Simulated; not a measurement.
Polymorphs and borrowed structures of Al2O3

Al2O3 was placed in 9 structures, taken from a database of computed structures, borrowed from other compounds or built from prototypes, and relaxed with PBEsol and then r2SCAN+rVV10, symmetry kept. Energies are static, from a final single point; gaps are the least over its mesh and special points. Computed values for non-magnetic cells; some structures come from databases, others from prototypes and may be hypothetical.

```tsv
start	ends in	volume (Å³/atom)	energy, r2SCAN+rVV10 (meV/atom)	gap, r2SCAN+rVV10 (eV)	shaken (PBEsol)
Sc2Se3 type (No. 15)	C2/c	8.91	113	6.10	not tested
database cell R-3c (10 atoms)	R-3c	8.46	0	7.15	not tested
A-La2O3 type	P-3m1	9.42	236	5.53	falls 4 meV
La2O3 type (No. 164)	P-3m1	9.42	236	5.53	returns (10 atoms)
V2O3 type (No. 15)	R-3c	8.46	0	7.15	not tested
K2Ga3 type (No. 139)	I4/mmm	14.78	3264	metal	not tested
Au2O3 type (No. 43)	Fdd2	8.28	228	5.63	not tested
corundum	R-3c	8.46	0	7.15	not tested
Al2S3 type (No. 9)	Amm2	12.31	111	4.56	not tested
```
Energies count from the lowest cell; the last column tells what a randomly displaced small cell does when relaxed without symmetry, which tests only the distortions that fit it.

Of the symmetric cells the lowest is the one started from V2O3 type (No. 15), which ends in R-3c (No. 167), 111 meV an atom below the next (Al2S3 type (No. 9)). Other structures, not tried here, could lie lower.

The start from database cell R-3c (10 atoms), corundum relaxes into the same structure as V2O3 type (No. 15). The start from La2O3 type (No. 164) relaxes into the same structure as A-La2O3 type. The falls are PBEsol's, in meV an atom on the shaken cell's own mesh; a cell that falls isn't a minimum, and its place in the table may change once it distorts.

The cells in order of energy (the first three):
- V2O3 type (No. 15): R-3c, 8.46 Å³ an atom. Al is surrounded by 6 O at 1.85–1.97 Å; O is surrounded by 4 Al at 1.85–1.97 Å.
- Al2S3 type (No. 9): Amm2, 12.31 Å³ an atom. Around Al lie 5 O at 1.81–1.87 Å; around Al lie 4 O at 1.74–1.75 Å; around O lie 3 Al at 1.74–1.87 Å; around O lie 3 Al at 1.75–1.81 Å.
- Sc2Se3 type (No. 15): C2/c, 8.91 Å³ an atom. Al is surrounded by 6 O at 1.84–1.96 Å; Al is surrounded by 6 O at 1.84–2.03 Å; O is surrounded by 4 Al at 1.84–1.96 Å; O is surrounded by 4 Al at 1.88–2.03 Å.

The lowest symmetric cell:
```yaml
crystal:
  lattice:
    - [4.11560, -2.37616, 0.01812]
    - [4.11560, 2.37616, 0.01812]
    - [-2.76277, 0.00000, 4.31158]
  atoms:
    - { symbol: Al, position: [0.14804, 0.64804, 0.94413] }
    - { symbol: Al, position: [0.35196, 0.85196, 0.55587] }
    - { symbol: Al, position: [0.85196, 0.35196, 0.05587] }
    - { symbol: Al, position: [0.64804, 0.14804, 0.44413] }
    - { symbol: O, position: [0.94360, 0.05640, 0.25000] }
    - { symbol: O, position: [0.05640, 0.94360, 0.75000] }
    - { symbol: O, position: [0.44360, 0.25000, 0.75000] }
    - { symbol: O, position: [0.55640, 0.75000, 0.25000] }
    - { symbol: O, position: [0.25000, 0.44360, 0.25000] }
    - { symbol: O, position: [0.75000, 0.55640, 0.75000] }
```

Wall-clock times with 5 to 10 atoms in the input: r2SCAN+rVV10 single point (9 runs), 5.5 to 58 s each; PBEsol relaxation (11 runs), 12 s to 6.1 min each; r2SCAN+rVV10 relaxation (9 runs), 19 s to 1.9 min each. They ran on 2 to 4 threads of various AMD EPYC, Arm Neoverse and Intel Xeon processors. Launch command of the longest: `dft run input.yaml --threads 2 --pin off --max-ram 2211MiB --backend cpu --events-out ev --progress --plain --runs-dir out`. This isn't a like-for-like benchmark. The hosts were shared, and the program was a development build.
